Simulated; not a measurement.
LaGe: pressure and energy above given cell against volume ratio

Plane-wave density functional theory, PAW datasets, Gaussian smearing 0.05 eV: equation of state, the given zero-pressure cell scaled in volume with shape and atoms relaxed. The results are calculated, by an electronic-structure code.

The cell before it is scaled or strained (space group Cmcm, No. 63):
```
CELL_PARAMETERS angstrom
2.26500 -6.81370 0.00000
2.26500 6.81370 0.00000
0.00000 0.00000 6.69020
ATOMIC_POSITIONS crystal
La 0.95210 0.04790 0.75000
La 0.04790 0.95210 0.25000
La 0.77370 0.22630 0.25000
La 0.22630 0.77370 0.75000
Ge 0.59810 0.40190 0.55480
Ge 0.40190 0.59810 0.05480
Ge 0.40190 0.59810 0.44520
Ge 0.59810 0.40190 0.94520
```

Settings of every row: functional PBEsol; exact exchange fraction 0; fraction rule fixed; exchange screening 0 Å⁻¹; dispersion none; spin treatment none; moment partition spheres; spin axis none; wave cutoff 420 eV; k mesh 6x6x4.

Atom hubbard u: 0 on all atoms.

Limits: no spin-orbit coupling, which matters for these elements.

| row | volume ratio | V (Å³/atom) | pressure (GPa) | energy above given cell (meV per atom) |
| --- | --- | --- | --- | --- |
| 1 | 0.96 | 24.78 | ? | ? |
| 2 | 0.98 | 25.296 | 1.43 | 2.3 |
| 3 | 1 | 25.812 | -0.01 | 0 |
| 4 | 1.02 | 26.329 | -1.31 | 2.14 |
| 5 | 1.04 | 26.845 | -2.5 | 8.32 |

Question: what pressure and energy above given cell should row 1 give?

Worked fit of pressure. Take u = (V_r/V)^(2/3) − 1 with V_r = 26.071 Å³ an atom, which is twice the finite (Eulerian) strain; such expansions in the strain, on which the Birch-Murnaghan equation of state is built, carry the rest volume and the bulk modulus. The shown rows have u = 0.02032, 0.00668, -0.00654, -0.01932. Least squares give pressure = −0.677 + 98.85 × u + 236.5 × u² GPa; a straight line predicts inner rows, each left out in turn, worse (root mean square 0.059 against 0.008 GPa). All shown rows lie on it to the printed digit. The pressure vanishes at u = 0.0067, or V = 25.81 Å³ an atom, and there the bulk modulus with shape and atoms relaxed is B = −V dP/dV = (2/3)(1 + u) dP/du = 68.5 GPa. The withheld row has u = 0.03444, so the fit gives −0.677 + 98.85 × (0.03444) + 236.5 × (0.03444)² = 3.01 GPa.

The calculation gave 2.98 GPa. The fit lies 0.03 GPa (1 % of the value, 0.55 % of the column's range) above it; its largest miss of a shown row is 0.00 GPa. This row lies beyond the range of the fit.

Worked fit of energy above given cell. Take u = (V_r/V)^(2/3) − 1 with V_r = 26.071 Å³ an atom, which is twice the finite (Eulerian) strain; such expansions in the strain, on which the Birch-Murnaghan equation of state is built, carry the rest volume and the bulk modulus. The shown rows have u = 0.02032, 0.00668, -0.00654, -0.01932. Least squares give energy above given cell = 0.542 − 164.14 × u + 12337.3 × u² meV per atom; a straight line predicts inner rows, each left out in turn, worse (root mean square 3.1 against 0.008 meV per atom). All shown rows lie on it to the printed digit. Its lowest point lies at u = 0.0067, or V = 25.81 Å³ an atom, and the curvature there gives the bulk modulus with shape and atoms relaxed, B = (4/9)(1 + u)² E″(u)/V = 69 GPa. The withheld row has u = 0.03444, so the fit gives 0.542 − 164.14 × (0.03444) + 12337.3 × (0.03444)² = 9.52 meV per atom.

The calculation gave 9.42 meV per atom. The fit lies 0.10 meV per atom (1.1 % of the value, 1.1 % of the column's range) above it; its largest miss of a shown row is 0.00 meV per atom. This row lies beyond the range of the fit.

Time and hardware: 5 of the runs behind this (PBEsol fixed-volume relaxation; inputs of 8 atoms) took 20 to 24 s of wall time each (median 21 s), on 8 threads of Arm Neoverse V2. Launch command: `dft run input.yaml --threads 8 --pin off --max-ram 12288MiB --backend cpu --events-out ev --progress --plain --runs-dir out`. The hosts were shared with other jobs. The program was a development build.
